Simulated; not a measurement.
Starting structure of a cell relaxation (symmetry kept):

```
CELL_PARAMETERS angstrom
7.06535 0.00000 0.00000
0.00000 6.99924 0.00000
0.00000 0.00000 7.08766
ATOMIC_POSITIONS crystal
Si 0.49412 0.49035 0.45370
Si 0.00588 0.50965 0.95370
Si 0.50588 0.99035 0.04630
Si 0.99412 0.00965 0.54630
Si 0.70404 0.74990 0.74230
Si 0.79596 0.25010 0.24230
Si 0.29596 0.24990 0.75770
Si 0.20404 0.75010 0.25770
O 0.57458 0.66581 0.57587
O 0.92542 0.33419 0.07587
O 0.42542 0.16581 0.92413
O 0.07458 0.83419 0.42413
O 0.15370 0.08495 0.68927
O 0.34630 0.91505 0.18927
O 0.84630 0.58495 0.81073
O 0.65370 0.41505 0.31073
O 0.06966 0.68464 0.08621
O 0.43034 0.31536 0.58621
O 0.93034 0.18464 0.41379
O 0.56966 0.81536 0.91379
O 0.68361 0.06541 0.16718
O 0.81639 0.93459 0.66718
O 0.31639 0.56541 0.33282
O 0.18361 0.43459 0.83282
```

Method: DFT LDA, scalar-relativistic, plane waves, PAW.

Settings: cutoff 420 eV, Γ-centred mesh 4×4×4 on the computed 24-atom cell, Gaussian smearing of 0.02 eV; no spin polarisation.

Problem. What does it relax to?

Solution. The volume goes down by 0.58 Å³/atom to 14.02 Å³/atom, and the energy falls by 1.2 meV/atom. Final structure:
```yaml
crystal:
  lattice:
    - [6.99563, 0.00000, 0.00000]
    - [0.00000, 6.87522, 0.00000]
    - [0.00000, 0.00000, 6.99565]
  atoms:
    - { symbol: Si, position: [0.50015, 0.50007, 0.44596] }
    - { symbol: Si, position: [0.99985, 0.49993, 0.94596] }
    - { symbol: Si, position: [0.49985, 0.00007, 0.05404] }
    - { symbol: Si, position: [0.00015, 0.99993, 0.55404] }
    - { symbol: Si, position: [0.69596, 0.75013, 0.74997] }
    - { symbol: Si, position: [0.80404, 0.24987, 0.24997] }
    - { symbol: Si, position: [0.30404, 0.25013, 0.75003] }
    - { symbol: Si, position: [0.19596, 0.74987, 0.25003] }
    - { symbol: O, position: [0.56253, 0.68322, 0.57478] }
    - { symbol: O, position: [0.93747, 0.31678, 0.07478] }
    - { symbol: O, position: [0.43747, 0.18322, 0.92522] }
    - { symbol: O, position: [0.06253, 0.81678, 0.42522] }
    - { symbol: O, position: [0.17523, 0.06704, 0.68751] }
    - { symbol: O, position: [0.32477, 0.93296, 0.18751] }
    - { symbol: O, position: [0.82477, 0.56704, 0.81249] }
    - { symbol: O, position: [0.67523, 0.43296, 0.31249] }
    - { symbol: O, position: [0.06225, 0.68281, 0.07511] }
    - { symbol: O, position: [0.43775, 0.31719, 0.57511] }
    - { symbol: O, position: [0.93775, 0.18281, 0.42489] }
    - { symbol: O, position: [0.56225, 0.81719, 0.92489] }
    - { symbol: O, position: [0.67488, 0.06694, 0.18771] }
    - { symbol: O, position: [0.82512, 0.93306, 0.68771] }
    - { symbol: O, position: [0.32512, 0.56694, 0.31229] }
    - { symbol: O, position: [0.17488, 0.43306, 0.81229] }
```

This form isn't the usual stable structure of the compound.

Cost: 1 run of about 39 core-minutes, on Intel Xeon Processor @ 2.50GHz (Skylake/Cascade Lake) (shared hosts).